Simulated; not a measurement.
# LaCuSeO: the band gap up the ladder of functionals

One table from this session's results is given with a row withheld; the runs are named, their logs left out.

The runs shown are made with an electronic-structure code. PAW datasets, plane waves. No spin polarisation and no zero-point or thermal motion.

## The system as given

The cell was relaxed beforehand with r2SCAN.

The symmetry is P4/nmm (No. 129, tetragonal); conventional cell a = 4.057 Å, c = 8.817 Å, 18.14 Å³ an atom. La has 4 O at 2.38 Å; Cu has 4 Se at 2.51 Å and 4 Cu at 2.87 Å; Se has 4 Cu at 2.51 Å; O has 4 La at 2.38 Å.

As a file:

```cif
data_structure
_symmetry_space_group_name_H-M 'P4/nmm:1'
_symmetry_Int_Tables_number 129
_cell_length_a 4.0571
_cell_length_b 4.0571
_cell_length_c 8.8168
_cell_angle_alpha 90.000
_cell_angle_beta 90.000
_cell_angle_gamma 90.000
_cell_volume 145.12
loop_
_atom_site_label
_atom_site_type_symbol
_atom_site_symmetry_multiplicity
_atom_site_Wyckoff_symbol
_atom_site_fract_x
_atom_site_fract_y
_atom_site_fract_z
_atom_site_occupancy
La1 La 2 c 0.50000 0.00000 0.14033 1
Cu1 Cu 2 b 0.50000 0.50000 0.50000 1
Se1 Se 2 c 0.50000 0.00000 0.66691 1
O1 O 2 a 0.50000 0.50000 0.00000 1
```

Set-up of the first run:

input.yaml reads:

```yaml
crystal:
  lattice:
    - [4.0570848142, 0.0, 0.0]
    - [0.0, 4.0570848142, 0.0]
    - [0.0, 0.0, 8.8167512488]
  atoms:
    - { symbol: La, position: [0.5, 0.0, 0.1403323573] }
    - { symbol: La, position: [0.0, 0.5, 0.8596676427] }
    - { symbol: Cu, position: [0.5, 0.5, 0.5] }
    - { symbol: Cu, position: [0.0, 0.0, 0.5] }
    - { symbol: Se, position: [0.5, 0.0, 0.6669120287] }
    - { symbol: Se, position: [0.0, 0.5, 0.3330879713] }
    - { symbol: O, position: [0.5, 0.5, 0.0] }
    - { symbol: O, position: [0.0, 0.0, 0.0] }
kpoints:
  mp_grid: { grid: [6, 6, 4] }
  band_path:
    path:
      - [[0.0, 0.0, 0.0], [1.222221915928e-52, 0.5, 1.99081779623e-35], [0.5, 0.5, -6.219144735054e-36], [0.0, 0.0, 0.0], [-8.867370624339e-53, 5.389442466449e-54, 0.5], [-8.867370624339e-53, 0.5, 0.5], [0.5, 0.5, 0.5], [-8.867370624339e-53, 5.389442466449e-54, 0.5]]
      - [[1.222221915928e-52, 0.5, 1.99081779623e-35], [-8.867370624339e-53, 0.5, 0.5]]
      - [[0.5, 0.5, -6.219144735054e-36], [0.5, 0.5, 0.5]]
    npoints: 10
hamiltonian:
  xc: pbe
scf:
  occupations: { method: fermi_dirac, width: 0.02 }
  n_extra_bands: 6
output:
  forces: true
  stress: true
  eigenvalues: true
```

Run with:

```sh
$ dft run input.yaml --threads 4 --pin off --max-ram 7372MiB --backend cpu --events-out ev --progress --plain --runs-dir out
```

Steps of the session up to this table: PBE bands along the symmetry lines; Single point with r2SCAN; HSE06; PBE+SOC; PBE0; LDA; DDH-PBE0 at the same geometry; Single point with r2SCANh.

One of the session's tables, all rows but one given; the rest of the session is left out.

```
   level  gap (eV)
     PBE      1.50
  r2SCAN      1.84
   HSE06      2.73
 PBE+SOC      1.44
    PBE0         ?
     LDA      1.42
DDH-PBE0      2.45
 r2SCANh      2.59
```

**Question.** Estimate the row for PBE0.

The run gave: gap (eV): 3.43. In the column «gap (eV)» it is the highest.

Meshes: PBE 6×6×4, r2SCAN 6×6×4, HSE06 4×4×2, PBE+SOC 6×6×4, PBE0 4×4×2, LDA 6×6×4, DDH-PBE0 4×4×2, r2SCANh 4×4×2

Limits of these values: Spin-orbit coupling changes the PBE gap by -0.06 eV, and the other levels here lack it unless marked. Warnings in the runs' records: stress scf threshold loose, stress exchange threshold loose.

Run times: 8 timed runs behind this (inputs of 8 atoms) took 7.8 s to 3.5 min of wall time each (median 92 s), on 4 threads of Arm Neoverse V1. Among them: LDA single point, 7.8 s; PBE band structure, 11 s; r2SCAN single point, 14 s; PBE0 single point, 2 min; HSE06 single point, 2 min; r2SCANh single point, 2.5 min. Each time covers all that its run computed. The hosts were shared with other jobs. The program was a development build.
